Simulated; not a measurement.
ZnO2H2 (P-3m1) under strain

ZnO2H2 (P-3m1) from a database structure, relaxed with r2SCAN+rVV10. Space group P-3m1 (No. 164), trigonal; conventional cell a = 3.174 Å, c = 4.524 Å, 7.90 Å³ an atom. Zn has 6 O at 2.10 Å; H has 1 O at 0.96 Å; O has 1 H at 0.96 Å and 3 Zn at 2.10 Å.

The axes x, y and z are those of this cell:
```
Zn H O
1.0
     2.74882   -1.58724    0.03936
     2.74882    1.58724    0.03936
    -0.06464    0.00000    4.52390
Zn H O
1 2 2
Direct
  0.07207 0.92793 0.00000
  0.73874 0.59461 0.44143
  0.40539 0.26126 0.55857
  0.73874 0.59461 0.22821
  0.40539 0.26126 0.77179
```

Unstrained: With PBE the valence top lies at M and the conduction bottom at Γ, 2.610 eV higher; the smallest vertical gap, at Γ, is 2.873 eV. r2SCAN gives an indirect gap of 3.199 eV, from M to Γ; the least direct gap is 3.466 eV at Γ. With HSE06 the valence top lies at M and the conduction bottom at Γ, 4.558 eV higher; the smallest vertical gap, at Γ, is 4.894 eV. Meshes: PBE 12×12×6, r2SCAN 12×12×6, HSE06 6×6×4. Strains are changes of length per length. After each strain the atoms were relaxed again with r2SCAN+rVV10 in this cell and within any symmetry left, so distortions that break it or need a larger cell weren't tested; points keep the names that they have in the unstrained zone. Calculated for a static, non-magnetic cell.

Changes of the least gap in eV (an overlap counts as a negative gap):
```json
{"strain": "uniaxial -4.85 % along x", "volume change (%)": "-4.9", "space group": "C2/m", "PBE": "+0.130", "r2SCAN": "+0.144", "HSE06": "+0.167"}
{"strain": "isotropic +1.65 % on every length", "volume change (%)": "+5.0", "space group": "P-3m1", "PBE": "-0.150", "r2SCAN": "-0.165", "HSE06": "-0.183"}
{"strain": "uniaxial +5.91 % along z", "volume change (%)": "+5.9", "space group": "C2/m", "PBE": "-0.150", "r2SCAN": "-0.168", "HSE06": "-0.161"}
```

Uniaxial -4.85 % along x, other directions held. HSE06: the gap goes from 4.558 to 4.725 eV (+0.167 eV); the M points, equivalent before, split by 148 meV, and the valence top lies at those like (0, 1/2, 0). Stress change with PBE, compression positive: xx +8.99, yy +4.85, zz +2.35, xz -0.07 GPa.

Isotropic +1.65 % on every length. HSE06: the gap goes from 4.558 to 4.375 eV (-0.183 eV). Stress change with PBE, compression positive: xx -4.34, yy -4.34, zz -2.32, xz -0.03 GPa. For HSE06, dE_g/d ln V = -3.7 eV over this step.

Uniaxial +5.91 % along z, other directions held. HSE06: the gap goes from 4.558 to 4.397 eV (-0.161 eV). Stress change with PBE, compression positive: xx -1.44, yy -1.43, zz -3.60 GPa.

The meshes of the hybrids are coarse, so their gaps aren't converged to the digits shown.

Wall-clock times with 5 atoms in the input: PBE single point (4 runs), 3.3 to 3.5 s each; r2SCAN single point (4 runs), 7.2 to 9 s each; HSE06 single point (4 runs), 44 to 49 s each. They ran on 4 threads of Arm Neoverse V1. Launch command: `dft run input.yaml --threads 4 --pin off --max-ram 4608MiB --backend cpu --events-out ev --progress --plain --runs-dir out`. The times give a sense of scale, and aren't a controlled comparison. The hosts were shared with other jobs. The program was a development build.
